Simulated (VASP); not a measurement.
TaF3:

```
Ta F
1.0
     3.90120    0.00000    0.00000
     0.00000    3.90120    0.00000
     0.00000    0.00000    3.90120
Ta F
1 3
Cartesian
  0.0000 0.0000 0.0000
  0.0000 0.0000 1.9506
  0.0000 1.9506 0.0000
  1.9506 0.0000 0.0000
```

```yaml
Program: VASP 6.6.1
Task: relaxation of cell and atoms
Functional: BEEF-vdW
Potentials_or_basis: VASP PAW PBE potentials, release 64 (Ta_pv, F)
Cutoff: 600 eV
k_mesh: 7 × 7 × 7
Occupations: fermi-dirac, width 0.05 eV
Spin: no spin polarisation
```

At the start: pressure 28.1 GPa; volume 14.84 Å³/atom.

**Question.** Where does the relaxation end?

**Answer.** Over 4 steps the energy falls by 224.6 meV/atom and the volume is 17.87 Å³/atom (+20.4 %); space group Pm-3m (No. 221, to 0.05 Å).

Step by step:
```
step  energy change (eV)  largest force (eV/Å)  pressure (GPa)  volume (Å³)
   1              0.0000                0.0000           28.12        59.37
   2             -0.3313                0.0000          -12.08        84.69
   3             -0.8980                0.0000           -0.32        71.75
   4             -0.8982                0.0000            0.04        71.49
```

Final structure:
```cif
data_structure
_symmetry_space_group_name_H-M 'P 1'
_symmetry_Int_Tables_number 1
_cell_length_a 4.1504
_cell_length_b 4.1504
_cell_length_c 4.1504
_cell_angle_alpha 90.000
_cell_angle_beta 90.000
_cell_angle_gamma 90.000
_cell_volume 71.49
loop_
_atom_site_label
_atom_site_type_symbol
_atom_site_fract_x
_atom_site_fract_y
_atom_site_fract_z
_atom_site_occupancy
Ta1 Ta 0.00000 0.00000 0.00000 1
F1 F 0.00000 0.00000 0.50000 1
F2 F 0.00000 0.50000 0.00000 1
F3 F 0.50000 0.00000 0.00000 1
```

Caveat: the volume moved by over 15 % at a fixed basis, so the end points are rough; the PAW data sets were made with another functional, which shifts forces and pressure a little; the volume moved by +20 % from the deposited cell, more than functionals usually miss.

Run time: the BEEF-vdW cell relaxation behind this (4 atoms in its input) took 4.3 min of wall time on one MPI rank of Intel Xeon Platinum 8488C (Sapphire Rapids). Command: `mpirun -np 1 vasp_std > vasp.out`. The host was shared, so the time is rough.
